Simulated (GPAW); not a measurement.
A run of GPAW 26.7.0:

run.py

```python
from ase.dft.bandgap import bandgap
from ase.io import read, write
from ase.units import GPa
from gpaw import GPAW, PW

atoms = read('SiO2.cif')

calc = GPAW(mode=PW(800),
            xc='MGGA_X_R2SCAN+MGGA_C_R2SCAN',
            kpts={'size': (3, 3, 3), 'gamma': True},
            occupations={'name': 'fermi-dirac', 'width': 0.05},
            nbands=43,
            convergence={'density': 1e-05, 'energy': 1e-05},
            maxiter=150,
            txt='gpaw.txt')
atoms.calc = calc
energy = atoms.get_potential_energy()
forces = atoms.get_forces()
stress = atoms.get_stress()
calc.write('gs.gpw')
write('result.traj', atoms)
print(f'Energy: {energy:.6f} eV')
print('Forces (eV/A):')
print(forces.round(4))
print('Stress (GPa):', (stress / GPa).round(3))
print('Fermi level:', round(calc.get_fermi_level(), 4), 'eV')
print(f'Gap: {bandgap(calc)[0]:.4f} eV, direct: {bandgap(calc, direct=True)[0]:.4f} eV')

path = atoms.cell.bandpath('GPZQGFP1Q1LZ', npoints=80, eps=1e-4)
bs_calc = calc.fixed_density(kpts=path, symmetry='off', nbands=69,
                             convergence={'bands': 'CBM+6.0', 'eigenstates': 1e-6}, txt='bands.txt')
bs = bs_calc.band_structure()
bs.write('bs.json')
print(f'Gap on the path: {bandgap(bs_calc)[0]:.4f} eV')
```

The input SiO2.cif:

```cif
data_SiO2
_cell_length_a 5.28392465
_cell_length_b 5.28392465
_cell_length_c 5.28392465
_cell_angle_alpha 97.59566760
_cell_angle_beta 97.59566760
_cell_angle_gamma 97.59566760
_space_group_name_H-M_alt 'P1'
_space_group_name_Hall 'P 1'
_space_group_IT_number 1
loop_
_space_group_symop_operation_xyz
'x,y,z'
loop_
_atom_site_label
_atom_site_type_symbol
_atom_site_symmetry_multiplicity
_atom_site_Wyckoff_symbol
_atom_site_fract_x
_atom_site_fract_y
_atom_site_fract_z
_atom_site_occupancy
Si1 Si 1 a 0.2843290800 0.5000000000 0.7156709200 1
Si2 Si 1 a 0.5000000000 0.7156709200 0.2843290800 1
Si3 Si 1 a 0.7156709200 0.2843290800 0.5000000000 1
O1 O 1 a 0.3335183350 0.6664816650 0.0000000000 1
O2 O 1 a 0.6664816650 0.0000000000 0.3335183350 1
O3 O 1 a 0.0000000000 0.3335183350 0.6664816650 1
O4 O 1 a 0.6905117700 0.5000000000 0.3094882300 1
O5 O 1 a 0.5000000000 0.3094882300 0.6905117700 1
O6 O 1 a 0.3094882300 0.6905117700 0.5000000000 1
```

Potentials or basis: GPAW PAW data sets (gpaw-data 1.2.1), pw.

Command:

```bash
$ OMP_NUM_THREADS=1 python run.py
```

Hardware: 1 thread of Arm Neoverse V1 (shared host).

Question: Estimate the wall time of this run.

Answer: Wall time 23 min on 1 thread of Arm Neoverse V1, with other jobs on the host, peak memory 1.2 GiB. Counts: scf iterations 17, plane waves 7383, bands 43, k points 6.
